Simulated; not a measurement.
The system is WO3.

```
W O
1.0
     7.72025    0.00000    0.00000
     0.00000    3.85969    0.00000
     0.00000    0.00000    3.86677
W O
2 6
Direct
  0.25000 0.00000 0.98923
  0.75000 0.00000 0.01077
  0.00000 0.00000 0.00000
  0.50000 0.00000 0.00000
  0.25000 0.00000 0.50336
  0.75000 0.00000 0.49664
  0.75000 0.50000 0.98966
  0.25000 0.50000 0.01034
```

The cell comes from a database or a generator and needn't be the stable form of this composition.

Program: an electronic-structure code. Alike in all runs: task single point; level PBEsol+U; potentials or basis built-in PAW; no spin polarisation; cell as given; k mesh 3 × 5 × 5; cutoff (eV) 420; smearing fermi-dirac 0.05 eV.

Question: Order these runs on this cell by their band gap on the k mesh, lowest first.
A. U W d U = 4 eV
B. U W d U = 8 eV
C. U W d U = 6 eV

Answer: A (0.83 eV), C (0.98 eV), B (1.16 eV).

Caveats: odd divisions of the mesh miss points on the zone boundary, where band edges often lie, so the gap on the mesh can be too wide; spin-orbit coupling is left out, which moves the levels of the heavy elements.

A k mesh can miss the band edges.

Runs at the PBE level aren't shown here.

Timing: 3 timed runs behind this (PBEsol+U single point; inputs of 8 atoms) took 2.8 to 3.6 s of wall time each, on 4 threads of Arm Neoverse V1. Launch command: `dft run input.yaml --threads 4 --pin off --max-ram 11264MiB --backend cpu --events-out ev --progress --plain --runs-dir out`. The hosts were shared with other jobs. The program was a development build.
